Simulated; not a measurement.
# SnS (Fm-3m): settings compared

One crystal, SnS, is run at these levels: r2SCAN0, r2SCANh; tasks: band structure.

Everything below comes from runs of the program. Logs are shortened: lines on timing, memory, paths and dates and some standing lists are left out, and cuts for length are marked.

## Step 1: The structure

It takes space group Fm-3m (No. 225, cubic). Conventional cell: a = 5.800 Å, b = 5.800 Å, c = 5.800 Å, α = 90.00°, β = 90.00°, γ = 90.00°. Sn (site symmetry m-3m) is surrounded by 6 S at 2.90 Å. S (site symmetry m-3m) has 6 Sn at 2.90 Å as nearest neighbours.

Measurements of this composition are mostly on another form, of space group No. 62.

## Step 2: Band structure, r2SCAN0

The input, input:

```
crystal:
  lattice:
    - [0.0, 2.9, 2.9]
    - [2.9, 0.0, 2.9]
    - [2.9, 2.9, 0.0]
  atoms:
    - { symbol: Sn, position: [0.5, 0.5, 0.5] }
    - { symbol: S, position: [0.0, 0.0, 0.0] }
hamiltonian:
  xc: r2scan0
  pseudopotentials: { kind: paw }
kpoints:
  mp_grid: { grid: [4, 4, 4] }
  band_path:
    path:
      - [[0.0, 0.0, 0.0], [0.5, 0.0, 0.5], [0.5, 0.25, 0.75], [0.375, 0.375, 0.75], [0.0, 0.0, 0.0], [0.5, 0.5, 0.5], [0.625, 0.25, 0.625], [0.5, 0.25, 0.75], [0.5, 0.5, 0.5], [0.375, 0.375, 0.75]]
      - [[0.625, 0.25, 0.625], [0.5, 0.0, 0.5]]
    npoints: 4
scf:
  occupations: { method: fermi_dirac, width: 0.05 }
  n_extra_bands: 6
output:
  forces: true
  stress: true
  eigenvalues: true
  fatbands: false
  write_density: true
  write_potential: true
  elf: true
  volumetric_format: npy
```

Potentials or basis: built-in PAW.

What it wrote:

```text
Warning: output.stress: scf.convergence.dr2_threshold = 1e-7 eV (the SCF's general default) is looser than the 2e-10 eV advised for a printed stress (1e-10 eV for each atom of the cell: 2). What an SCF threshold leaves in a stress goes as its square root, and in the free energy as the threshold itself, and one threshold admits the most on a small cell: of the crystals measured, under no hybrid functional and no lock of the moments, on runs that ended without the residual-converged pass, on stresses that held no estimate of that error, the worst erred by over 100 MPa in a component at 1e-7 eV an atom and by under 5 at 1e-10. Set scf.convergence.dr2_threshold to 2e-10 eV or tighter. The threshold is an SCF's pass mark: one that does not reach it within its budget of iterations ends unconverged, or closes short of it on a stop that the run arms, and scf.convergence.dr2_threshold's page says what that costs each kind of run
Warning: output.stress: scf.exx.energy_threshold = 1e-6 eV is looser than the 2e-8 eV advised for a stress under a hybrid functional (1e-8 eV for each atom of the cell: 2). Every SCF of the exchange loop can meet its threshold on dr2 while the loop round them stops early: no threshold on dr2 bounds what that leaves in the stress. Set scf.exx.energy_threshold to 2e-8 eV or tighter. The threshold is the loop's pass mark: a loop that does not reach it within its budget of cycles ends unconverged, and scf.exx.energy_threshold's page has the law
scf.n_extra_bands = 6 over 10 filled bands (N_el = 20.0): the run solves 16 bands
GPUs: using 1 of 1 available (devices: 1).
Engine: dft, x86_64-unknown-linux-gnu
Pseudopotentials: kind: paw
Pseudopotential: Sn, paw, valence charge 14, recommended cutoff 500 eV (meta_gga), Sn.paw
Pseudopotential: S, paw, valence charge 6, recommended cutoff 500 eV (meta_gga), S.paw
Functional definition: r2SCAN0
  parameter a = 0.25
  parameter k0 = 0.174
  parameter k1 = 0.065
  parameter a1 = 4.9479
  exchange = (1 - a)*r2scan_x(k0 = k0, k1 = k1, a1 = a1) + a*exact_x
  correlation = r2scan_c
device memory: the entry about to start is reckoned to put 0.9 GiB on a device that reports 39.6 GiB free (of which the cap on the GPU budget leaves the run 18.0 GiB)
GPU FFT provider: cuFFT
GPU libraries: cuBLAS 13.8.2, cuFFT 12.4.0, cuSOLVER 12.3.4
Crystal: 2 atoms, lattice volume = 48.778 Å³
Basis set: ecut = 500 eV, 1243 PW (Γ), exchange–correlation on 120×120×120 points (64 copies of the dense FFT grid, shifted against one another)
Bands: 16, of which v1, the nominal top of the filled ones, is band 10 counted from 1 (9 counted from 0)
Symmetry: 48 space group operations
Space group: Fm-3m (ITA 225), of the structure as read, at distance tolerance 3.7e-5 Å
k-points: 8 of 64
Non-local potential: Sn, projectors of the file, l = 0: 2, l = 1: 2, l = 2: 2, l = 3: 2
Non-local potential: S, projectors of the file, l = 0: 2, l = 1: 2, l = 2: 2
PAW form: soft (Blöchl's): semilocal exchange-correlation on the pseudo side does not see the compensation charge
PAW frozen core: Sn, regenerated for the run's functional, and the local potential with it (the file was generated under x = pbe(κ = 0.804, μ = 0.2195149727645171), c = pbe(β = 0.06672455060314922))
PAW frozen core: S, regenerated for the run's functional, and the local potential with it (the file was generated under x = pbe(κ = 0.804, μ = 0.2195149727645171), c = pbe(β = 0.06672455060314922))
PAW one-centre angular grid: Sn, 590 points (default); XC on 249 of its mesh's 2787 points in the sphere
PAW one-centre angular grid: S, 302 points (default); XC on 160 Gauss nodes
Initial density: superposition of atomic densities (neutral atoms: chi_scale 0, normalization atom), corrected by the library's trained network
Initial wavefunctions: pseudopotential atomic-orbital guess
GPU buffer pool allocated for 27000 grid points (all kernels)
GPU transforms: local potential and band sums: pruned to the plane-wave sphere, on 30×30×30
Functional: x = r2scan, c = r2scan; τ floored in thin density (d = 2e-4 eV/Å³), warm-up for x = 0.75 r2scan + 0.25 exact, c = r2scan; τ floored in thin density (d = 2e-4 eV/Å³)
SCF iter   1: F=—  HF=-6945.260803 eV  |F-HF|=—  |Δ(HF+E_count)|=         —  Δρ=5.76e-3  dr2=1.23e-2  dr2_τ=1.14e-3  ethr=1.77e-3  ⟨swp⟩=13.5  Hψ=677  notcnv=0
preconditioner: auto → none  [insulator: Δε(μ)=0.580 eV  Ē_g=20.391 eV  σ=0.050 eV  W_gap=0.99  n_scr=14 (ndim 8)  ℏωp=23.8 eV  f_vac=0.000  D(μ)=0.02/eV (n_scr^D=0)]
SCF iter   2: F=—  HF=-6945.269477 eV  |F-HF|=—  |Δ(HF+E_count)|=   8.67e-3  Δρ=2.44e-3  dr2=2.94e-3  dr2_τ=2.21e-4  ethr=6.14e-5  ⟨swp⟩=4.9  Hψ=362  notcnv=0  defer=1
SCF iter   3: F=—  HF=-6945.268860 eV  |F-HF|=—  |Δ(HF+E_count)|=   6.16e-4  Δρ=1.31e-3  dr2=4.32e-4  dr2_τ=1.37e-5  ethr=1.47e-5  ⟨swp⟩=3.2  Hψ=234  notcnv=0  defer=1
SCF iter   4: F=—  HF=-6945.268825 eV  |F-HF|=—  |Δ(HF+E_count)|=   3.51e-5  Δρ=2.98e-4  dr2=4.40e-5  dr2_τ=1.56e-6  ethr=2.16e-6  ⟨swp⟩=3.5  Hψ=237  notcnv=0  defer=1
SCF iter   5: F=-6945.268814 eV  HF=-6945.268819 eV  |F-HF|=5.24e-6  |Δ(HF+E_count)|=   6.22e-6  Δρ=9.29e-5  dr2=7.14e-6  dr2_τ=1.77e-7  ethr=2.20e-7  ⟨swp⟩=3.5  Hψ=251  notcnv=0
SCF 1 stopped early in 5 iterations: F = -6945.268814 eV  dr2 = 7.14e-6
device memory: the entry about to start is reckoned to put 1.5 GiB on a device that reports 37.9 GiB free (of which the cap on the GPU budget leaves the run 18.0 GiB)
GPU FFT provider: cuFFT
GPU libraries: cuBLAS 13.8.2, cuFFT 12.4.0, cuSOLVER 12.3.4
Initial density: handed on by an earlier stage of this run
Initial wavefunctions: those handed on with the density
GPU buffer pool allocated for 27000 grid points (all kernels)
GPU transforms: local potential and band sums: pruned to the plane-wave sphere, on 30×30×30
Functional: x = 0.75 r2scan + 0.25 exact, c = r2scan; τ floored in thin density (d = 2e-4 eV/Å³)
Exchange kernel: α = 0.2500, full range, Wigner–Seitz truncation, v(0) = 7404.8246 eV·Å³, q-mesh 4×4×4, nearest image of the exchange supercell L = 16.40 Å, pair-density grid 18×18×18, without the augmentation charges, whose exchange is taken in its separable form by FFT convolution over the k-point mesh (sized by the pseudopotential files, 25×25×25 at the most), smooth part of the exact exchange by density-matrix convolution in up to 1.54 GiB of GPU memory as planned if the GPU has room (build and FFT work areas not counted)
Frozen-core exchange: fock
SCF iter   1: F=—  HF=-6944.726245 eV  |F-HF|=—  |Δ(HF+E_count)|=         —  Δρ=2.54e-3  dr2=2.88e-3  dr2_τ=1.12e-4  ethr=3.57e-7  ⟨swp⟩=8.1  Hψ=679  notcnv=0
preconditioner: auto → none  [insulator: Δε(μ)=0.907 eV  Ē_g=14.145 eV  σ=0.050 eV  W_gap=1.00  n_scr=14 (ndim 8)  ℏωp=16.8 eV  f_vac=0.000  D(μ)=0.00/eV (n_scr^D=0)]
SCF iter   2: F=—  HF=-6944.725625 eV  |F-HF|=—  |Δ(HF+E_count)|=   6.20e-4  Δρ=7.48e-4  dr2=6.71e-4  dr2_τ=3.45e-5  ethr=3.57e-7  ⟨swp⟩=4.4  Hψ=330  notcnv=0
SCF iter   3: F=—  HF=-6944.728591 eV  |F-HF|=—  |Δ(HF+E_count)|=   2.97e-3  Δρ=4.74e-4  dr2=1.61e-4  dr2_τ=3.29e-6  ethr=3.57e-7  ⟨swp⟩=4.2  Hψ=375  notcnv=0
iter 4 solved again at ethr=3.15e-8 eV; its pass at ethr=3.57e-7 eV (dr2=6.29e-6 eV) is discarded
SCF iter   4: F=—  HF=-6944.728582 eV  |F-HF|=—  |Δ(HF+E_count)|=   8.94e-6  Δρ=1.46e-4  dr2=3.32e-5  dr2_τ=3.39e-7  ethr=3.15e-8  ⟨swp⟩=4.1  Hψ=552  notcnv=0
Mixer restart at iter 4: flushing history
SCF iter   5: F=—  HF=-6944.728689 eV  |F-HF|=—  |Δ(HF+E_count)|=   1.07e-4  Δρ=1.27e-4  dr2=1.76e-5  dr2_τ=4.93e-7  ethr=2.97e-8  ⟨swp⟩=4.2  Hψ=331  notcnv=0
SCF iter   6: F=-6944.728687 eV  HF=-6944.728688 eV  |F-HF|=9.85e-7  |Δ(HF+E_count)|=   9.20e-7  Δρ=4.71e-5  dr2=1.48e-6  dr2_τ=1.99e-7  ethr=2.97e-8  ⟨swp⟩=4.0  Hψ=263  notcnv=0
SCF 2 stopped early in 6 iterations: F = -6944.728687 eV  dr2 = 1.48e-6
hybrid outer 1: dexx = +3.586e-3 eV, tail = 2.24e-5 eV
GPU FFT provider: cuFFT
GPU libraries: cuBLAS 13.8.2, cuFFT 12.4.0, cuSOLVER 12.3.4
GPU buffer pool allocated for 27000 grid points (all kernels)
GPU transforms: local potential and band sums: pruned to the plane-wave sphere, on 30×30×30
Exchange kernel: α = 0.2500, full range, Wigner–Seitz truncation, v(0) = 7404.8246 eV·Å³, q-mesh 4×4×4, nearest image of the exchange supercell L = 16.40 Å, pair-density grid 18×18×18, without the augmentation charges, whose exchange is taken in its separable form by FFT convolution over the k-point mesh (sized by the pseudopotential files, 25×25×25 at the most), smooth part of the exact exchange by density-matrix convolution in up to 1.54 GiB of GPU memory as planned if the GPU has room (build and FFT work areas not counted)
Frozen-core exchange: fock
SCF iter   1: F=—  HF=-6944.728576 eV  |F-HF|=—  |Δ(HF+E_count)|=         —  Δρ=3.78e-5  dr2=5.32e-7  dr2_τ=2.27e-8  ethr=5.59e-7  ⟨swp⟩=4.2  Hψ=325  notcnv=0
preconditioner: auto → none  [insulator: Δε(μ)=0.891 eV  Ē_g=14.136 eV  σ=0.050 eV  W_gap=1.00  n_scr=14 (ndim 8)  ℏωp=16.8 eV  f_vac=0.000  D(μ)=0.00/eV (n_scr^D=0)]
SCF iter   2: F=—  HF=-6944.728577 eV  |F-HF|=—  |Δ(HF+E_count)|=   4.38e-7  Δρ=1.43e-5  dr2=5.13e-8  dr2_τ=7.76e-9  ethr=2.51e-9  ⟨swp⟩=4.0  Hψ=333  notcnv=0
SCF iter   3: F=-6944.728577 eV  HF=-6944.728577 eV  |F-HF|=1.09e-11  |Δ(HF+E_count)|=   3.39e-8  Δρ=5.30e-6  dr2=8.44e-9  dr2_τ=5.62e-10  ethr=2.34e-10  ⟨swp⟩=4.1  Hψ=259  notcnv=0
SCF 3 converged in 3 iterations: F = -6944.728577 eV  dr2 = 8.44e-9
  Residual-converged pass: ⟨swp⟩=3.9  Hψ=295  notcnv=0  max |occ|·‖R‖ = 2.2e-6 eV (tolerance 2.4e-6 eV)  dr2=9.29e-9  dr2_τ=6.01e-10  dr2_onsite=3.46e-9  max |Δocc| = 1.2e-13
hybrid outer 2: dexx = +2.862e-7 eV, tail = 2.76e-8 eV, Δε = 1.85e-3 eV (about 1.09e-4 eV left of the loop's levels)
device memory: the entry about to start is reckoned to put 0.5 GiB on a device that reports 35.2 GiB free (of which the cap on the GPU budget leaves the run 18.0 GiB)
NSCF: frozen V_eff on 42 k-points, pencils in batches of 32, up to order 72
hybrid SCF converged: 2 outer / 9 inner (+5 warm-up), last move |dexx| = 2.86e-7 eV, tail = 2.76e-8 eV
Stability not checked: this state was not tested for a lower state beside it, because the functional holds exact exchange (a hybrid, or Hartree-Fock), whose exchange loop this test does not read (fock_operator; see scf.lower_state_search)
Free energy (F): -6944.728577 eV
Frozen-core exchange: fock
Harris-Foulkes:  -6944.728577 eV  (|F-HF|=1.09e-11)
Internal energy: -6944.728560 eV  (E = F + TS)
E sigma→0 (E₀):  -6944.728568 eV
Entropy (-TS):   -0.000017 eV (-0.008 meV/atom)
Fermi energy:    9.061598 eV
--- Per-component energies (eV) ---
  E_band       = -151.424426
  E_kinetic    = 289.245729
  E_local      = -1053.156841  (includes V_loc(G=0)·N_el)
  E_nonlocal   = -5.834831
  E_hartree    = 603.259738
  E_xc         = -358.609557
  E_vxc        = -152.253748  (∫ρ·V_xc dr)
  E_exx        = -55.403946  (= α·E_x^exact, valence–valence)
  E_paw        = -4817.169804  (= ΣΔE_a)
  E_vpaw       = -332.474804  (= ΣTr[D̂ρ^β])
  E_aug_tail   = 0.000001  (compensation charges beyond the density's cutoff)
  E_vtau       = 7.338381  (kinetic-family band-sum trace: ∫τ·v_τ [+ j·A + Jᵃ·Aᵃ] dr)
  E_ewald      = -1547.667846
  E_core_change = 0.608794  (= ΣΔE_core)
  E_smearing   = -0.000017  (= −TS)
  E_closure    = 0.000004  (closes the sum)
  Σ components = -6944.728577   (vs F -6944.728577, Δ=-9.09e-13)
--- Forces (eV/Å), atoms counted from 1 ---
  atom   1  Sn     0.00000000    -0.00000000    -0.00000000
  atom   2  S      0.00000000     0.00000000    -0.00000000
  max |Σ_I F_I| component: 7.36e-30 eV/Å
--- Stress (GPa, compression-positive) ---
       -1.998004       0.000000       0.000000
        0.000000      -1.998004       0.000000
        0.000000      -0.000000      -1.998004
  P = ⅓ Tr σ = -1.9980 GPa (-19.980 kbar)
--- Band table (eV; the first three rows and the last of 8) ---
  k-point 0: bands = ["-16.4629", "-16.4629", "-16.4583", "-16.4583", "-16.4583", "-8.1851", "2.7927", "4.8069", "4.8069", "4.8069", "14.5760", "14.5760", "14.5760", "15.5979", "15.5979", "15.5979"]
  k-point 1: bands = ["-16.4694", "-16.4694", "-16.4571", "-16.4491", "-16.4491", "-7.6645", "0.2709", "4.9136", "4.9136", "6.9790", "11.6428", "12.0694", "12.0694", "16.1223", "17.1011", "17.1011"]
  k-point 2: bands = ["-16.4765", "-16.4765", "-16.4557", "-16.4392", "-16.4392", "-6.9577", "-1.4737", "5.0659", "5.0659", "8.6162", "9.5070", "10.6646", "10.6646", "18.2149", "20.0366", "20.0366"]
  k-point 7: bands = ["-16.4962", "-16.4630", "-16.4506", "-16.4506", "-16.4319", "-6.5350", "0.1059", "2.0464", "2.0464", "6.7696", "11.0568", "14.1048", "14.1048", "17.5885", "17.5885", "21.5504"]
```

It took 44 s on 1 × NVIDIA H100 80GB HBM3 with 2 threads of AMD EPYC 7R13 (Zen 3), shared host; peak memory 1.6 GiB.

Results:

- Free energy: -6944.7286 eV
- Pressure: -2.0 GPa
- Band gap on the k mesh: 0.89 eV, direct
- Band gap along the path: 0.72 eV, indirect (least direct gap 0.89 eV)

Levels at the corners of the path, in eV from the valence-band top:
| point | band 8 | band 9 | band 10 | band 11 | band 12 | band 13 |
| --- | --- | --- | --- | --- | --- | --- |
| Γ | -3.81 | -3.81 | -3.81 | 5.96 | 5.96 | 5.96 |
| X | -7.12 | -5.36 | -5.36 | 3.78 | 6.72 | 6.72 |
| W | -6.57 | -6.57 | -1.85 | 2.44 | 5.49 | 5.49 |
| K | -6.95 | -4.83 | -3.55 | 4.01 | 4.66 | 6.10 |
| Γ | -3.81 | -3.81 | -3.81 | 5.96 | 5.96 | 5.96 |
| L | -3.55 | -3.55 | 0.00 | 0.89 | 2.05 | 2.05 |
| U | -6.95 | -4.83 | -3.55 | 4.01 | 4.66 | 6.10 |
| W | -6.57 | -6.57 | -1.85 | 2.44 | 5.49 | 5.49 |
| L | -3.55 | -3.55 | 0.00 | 0.89 | 2.05 | 2.05 |
| K | -6.95 | -4.83 | -3.55 | 4.01 | 4.66 | 6.10 |
| U | -6.95 | -4.83 | -3.55 | 4.01 | 4.66 | 6.10 |
| X | -7.12 | -5.36 | -5.36 | 3.78 | 6.72 | 6.72 |

Caveat: the k mesh is coarse (spacing up to 0.47 Å⁻¹), so the values aren't converged, least of all with exact exchange; the k mesh misses the band edges, so the gap on the mesh is wider than the one along the path; spin-orbit coupling is left out, which moves the levels of the heavy elements; the PAW data sets come from PBE, with cores solved anew for the run's functional, which leaves a small shift of forces and pressure; the thresholds are loose for stress.

## Step 3: Band structure, r2SCANh

input: that of step 2 with these lines changed.

```diff
@@ -9,3 +9,3 @@
 hamiltonian:
-  xc: r2scan0
+  xc: r2scanh
   pseudopotentials: { kind: paw }
@@ -26,5 +26 @@
   fatbands: false
-  write_density: true
-  write_potential: true
-  elf: true
-  volumetric_format: npy
```

Potentials or basis: built-in PAW.

It took 70 s on 1 × NVIDIA H100 80GB HBM3 with 2 threads of AMD EPYC 7R13 (Zen 3), shared host; peak memory 1.6 GiB.

It converged, with:

| Property | Result |
| --- | --- |
| Free energy | -6945.0455 eV |
| Pressure | -1.6 GPa |
| Band gap on the k mesh | 0.68 eV, direct |
| Band gap along the path | 0.61 eV, indirect (least direct gap 0.68 eV) |

Levels at the corners of the path, in eV from the valence-band top:
```
point  band 6  band 7  band 8  band 9  band 10  band 11  band 12  band 13  band 14  band 15
    Γ  -15.71   -5.34   -3.37   -3.37    -3.37     5.32     5.32     5.32     6.44     6.44
    X  -14.17   -6.81   -6.55   -4.83    -4.83     3.36     6.05     6.05     6.16    10.83
    W  -14.14   -7.84   -5.97   -5.97    -1.57     2.00     4.91     4.91     8.32     8.32
    K  -14.18   -8.00   -6.34   -4.33    -3.16     3.49     4.08     5.48     6.16    10.73
    Γ  -15.71   -5.34   -3.37   -3.37    -3.37     5.32     5.32     5.32     6.44     6.44
    L  -14.54   -9.32   -3.13   -3.13     0.00     0.68     1.62     1.62     9.03    10.71
    U  -14.18   -8.00   -6.34   -4.33    -3.16     3.49     4.08     5.48     6.16    10.73
    W  -14.14   -7.84   -5.97   -5.97    -1.57     2.00     4.91     4.91     8.32     8.32
    L  -14.54   -9.32   -3.13   -3.13     0.00     0.68     1.62     1.62     9.03    10.71
    K  -14.18   -8.00   -6.34   -4.33    -3.16     3.49     4.08     5.48     6.16    10.73
    U  -14.18   -8.00   -6.34   -4.33    -3.16     3.49     4.08     5.48     6.16    10.73
    X  -14.17   -6.81   -6.55   -4.83    -4.83     3.36     6.05     6.05     6.16    10.83
```

Caveat: the k mesh is coarse (spacing up to 0.47 Å⁻¹), so the values aren't converged, least of all with exact exchange; the k mesh misses the band edges, so the gap on the mesh is wider than the one along the path; spin-orbit coupling is left out, which moves the levels of the heavy elements; the PAW data sets come from PBE, with cores solved anew for the run's functional, which leaves a small shift of forces and pressure; the thresholds are loose for stress.
